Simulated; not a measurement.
**Compressing YSe**

Level of theory: DFT PBEsol, scalar-relativistic, plane waves, PAW. Run with 420 eV cutoff, 12×12×12 k-mesh, Gaussian smearing of 0.10 eV, no spin polarisation.

Reference structure (relaxed):

```
CELL_PARAMETERS angstrom
0.00000 2.84449 2.84449
2.84449 0.00000 2.84449
2.84449 2.84449 0.00000
ATOMIC_POSITIONS crystal
Y 0.00000 0.00000 0.00000
Se 0.50000 0.50000 0.50000
```

Cell and atoms are relaxed at each pressure within the symmetry of the start, at zero temperature, so transitions that lower the symmetry aren't seen. The k-mesh given is that at zero pressure and may differ at others. a, b and c are the lengths of the cell vectors above.

A cell with an odd number of electrons and no spin polarisation is a metal by construction and may be lower with spin.

| P (GPa) | V (Å³/atom) | V/V0 | a (Å) | b (Å) | c (Å) |
| --- | --- | --- | --- | --- | --- |
| -2 | 23.58 | 1.025 | 4.056 | 4.056 | 4.056 |
| 0 | 23.02 | 1.000 | 4.023 | 4.023 | 4.023 |
| 2 | 22.52 | 0.978 | 3.994 | 3.994 | 3.994 |
| 5 | 21.87 | 0.950 | 3.955 | 3.955 | 3.955 |
| 10 | 20.96 | 0.911 | 3.899 | 3.899 | 3.899 |
| 20 | 19.60 | 0.851 | 3.813 | 3.813 | 3.813 |
| 40 | 17.74 | 0.771 | 3.688 | 3.688 | 3.688 |

Problem. What bulk modulus and pressure derivative fit these points?

Solution. A third-order Birch–Murnaghan fit gives B0 = 88 GPa and B0' = 4.3.

Time and hardware: 7 of the runs behind this (inputs of 2 atoms) needed 8.1 to 20 s of wall time each (median 9.1 s), on one thread of Arm Neoverse V1 (where recorded). For example: PBEsol cell relaxation, 20 s. Launch command of the longest: `dft run input.yaml --threads 1 --pin off --max-ram 2560MiB --backend cpu --events-out ev --progress --plain --runs-dir out`. Some hosts were shared with other jobs. The program was a development build.
